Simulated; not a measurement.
# Which way does SnS + GeSe ⇌ SnSe + GeS run?

Plane-wave DFT with scalar-relativistic PAW potentials, cutoff 420 eV, Γ-centred meshes chosen by cell and gap, Gaussian smearing with energies taken to zero width. Every cell was relaxed (cell and atoms) in a run of its own, within the symmetry of its start. Functional: PBE.

Total energies hold large constants for each element; a whole number of eV per atom of each element is taken off below, which cancels in a balanced reaction.

| compound | lowest structure computed | structures tried | V (Å³/atom) | gap on mesh (eV) | E (eV per formula unit, common shift removed) |
| --- | --- | --- | --- | --- | --- |
| SnS | Pnma | 12 | 25.65 | 1.05 | -1.1869 |
| GeSe | R3m | 5 | 23.74 | 0.50 | -0.5247 |
| SnSe | Pnma | 6 | 28.29 | 0.67 | -1.1685 |
| GeS | Pnma | 7 | 22.03 | 1.24 | -0.5819 |

Work out the reaction energy at 0 K.

ΔE = E(SnSe) + E(GeS) − E(SnS) − E(GeSe) = -0.039 eV, or -3.7 kJ per mole of reaction (-9.7 meV/atom). The right side is lower: Sn takes Se and Ge takes S. The margin is under 15 meV/atom, within the error of the functional, so another functional could turn the sign. All four are computed as solids; where they are solids at ordinary conditions entropy changes little. A lower structure that wasn't tried would shift the value, and mixed crystals may lie lower than either side. This functional puts GeSe lowest in R3m, which isn't its usual phase at room temperature.

Each cell of GeS holds layers, and where no dispersion correction was added their binding is poorly described.

Time and hardware: 4 timed runs behind this (PBE cell relaxation; inputs of 2 to 8 atoms) took 54 s to 2.9 min of wall time each, on 2 to 4 threads of various Arm Neoverse and Intel Xeon processors. Launch command of the longest: `dft run input.yaml --threads 4 --pin off --max-ram 8192MiB --backend cpu --events-out ev --progress --plain --runs-dir out`. The hosts were shared, so the times are rough. The program was a development build.
